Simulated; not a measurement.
## LaPO₄, one structure, two calculations

Cell: a structure deposited in the COD, ions relaxed with PBE at fixed cell.

Space group P2_1/c (No. 14); a = 6.5034, b = 7.0705, c = 8.2804 Å, β = 126.59°.

| site | Wyckoff | site symmetry | x | y | z |
| --- | --- | --- | --- | --- | --- |
| La | 4e | 1 | 0.8202 | 0.1598 | 0.7188 |
| P | 4e | 1 | 0.3095 | 0.1639 | 0.6961 |
| O9 | 4e | 1 | 0.1964 | 0.0070 | 0.7522 |
| O13 | 4e | 1 | 0.1174 | 0.3328 | 0.6191 |
| O17 | 4e | 1 | 0.3303 | 0.1077 | 0.5251 |
| O21 | 4e | 1 | 0.5865 | 0.2146 | 0.8734 |

One atom of each set is listed.

First run. All values are calculated (DFT, PBE, plane waves and PAW, scalar-relativistic, 420 eV cutoff, Γ-centred 5×3×4 k-points, Fermi–Dirac smearing 0.02 eV), not measured.

```csv
site,V_zz (10²¹ V/m²),η
La,9.96,0.60
P,-0.86,0.69
O9,8.38,0.23
O13,7.75,0.13
O17,7.79,0.17
O21,8.16,0.26
```

Second run. The same atoms and settings, except that spin–orbit coupling is included (fully relativistic PAW files).

Q: What does the second run give?

A: 

```
site   V_zz     η  change of V_zz
  La   9.99  0.60           +0.03
   P  -0.85  0.69           +0.01
  O9   8.38  0.23            0.00
 O13   7.75  0.13            0.00
 O17   7.79  0.17            0.00
 O21   8.17  0.26           +0.01
```

No V_zz moves by more than 0.03.

Time and hardware: of two timed runs behind this (inputs of 24 atoms), the shorter needed 5 min of wall time and the longer 15 min, on one thread of Intel Xeon Platinum 8259CL (Skylake/Cascade Lake). Launch command: `dft run input.yaml --threads 1 --pin off --max-ram 3072MiB --backend cpu --events-out ev --progress --plain --runs-dir out`. The hosts were shared, and the program was a development build.
